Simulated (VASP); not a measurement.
Ti2C under changes of volume

One of the cells (13.458 Å³/atom); the others are scaled copies at fixed shape and fractional positions:

```xyz
3
Lattice="1.5509 0.8954 4.8457 -1.5509 0.8954 4.8457 0.0000 -1.7908 4.8457" Properties=species:S:1:pos:R:3 pbc="T T T"
Ti    0.0000    0.0000   10.9682
Ti    0.0000    0.0000    3.5688
C     0.0000    0.0000    7.2685
```

The cell comes from a database or a generator and needn't be the stable form of this composition.

| Property | Result |
| --- | --- |
| Program | VASP 6.6.1 |
| Functional | PBE |
| Potentials or basis | VASP PAW PBE potentials, release 64 (Ti_sv, C) |
| Cutoff | 520 eV |
| k mesh | 10 × 10 × 10 |
| Occupations | fermi-dirac, width 0.05 eV |
| Spin | no spin polarisation |

| volume (Å³/atom) | energy over the lowest point (meV/atom) | pressure (GPa) | largest force (eV/Å) |
| --- | --- | --- | --- |
| 12.403 | 32.30 | 13.7 | 0.767 |
| 12.667 | 13.73 | 8.9 | 0.506 |
| 12.931 | 2.62 | 4.6 | 0.266 |
| 13.458 | 0.00 | -2.8 | 0.163 |
| 13.722 | ? | ? | ? |
| 13.986 | 19.55 | -8.9 | 0.530 |

Q: What does the run at 13.722 Å³/atom give?

A: Energy over the lowest point 7.27 meV/atom; pressure -6.0 GPa; largest force 0.353 eV/Å.

Worked out: A Birch-Murnaghan fit of order 3 (a polynomial in V^(-2/3)) to the other rows has its minimum at 13.25 Å³/atom with B0 = V·E''(V) = 182 GPa and B' = 4.0 at fixed shape and positions, which overstates the stiffness. It gives 7.27 meV/atom at 13.722 Å³/atom, against the run's 7.27, and -dE/dV = -6.0 GPa, against -6.0.

Energies are extrapolated to zero smearing.

Run times: 6 timed runs behind this (PBE equation of state; inputs of 3 atoms) needed 4.6 to 6.5 min of wall time each (median 5.3 min), on one MPI rank of Intel Xeon Platinum 8375C (Ice Lake). Launch command: `mpirun -np 1 vasp_std > vasp.out`. The hosts were shared with other jobs.
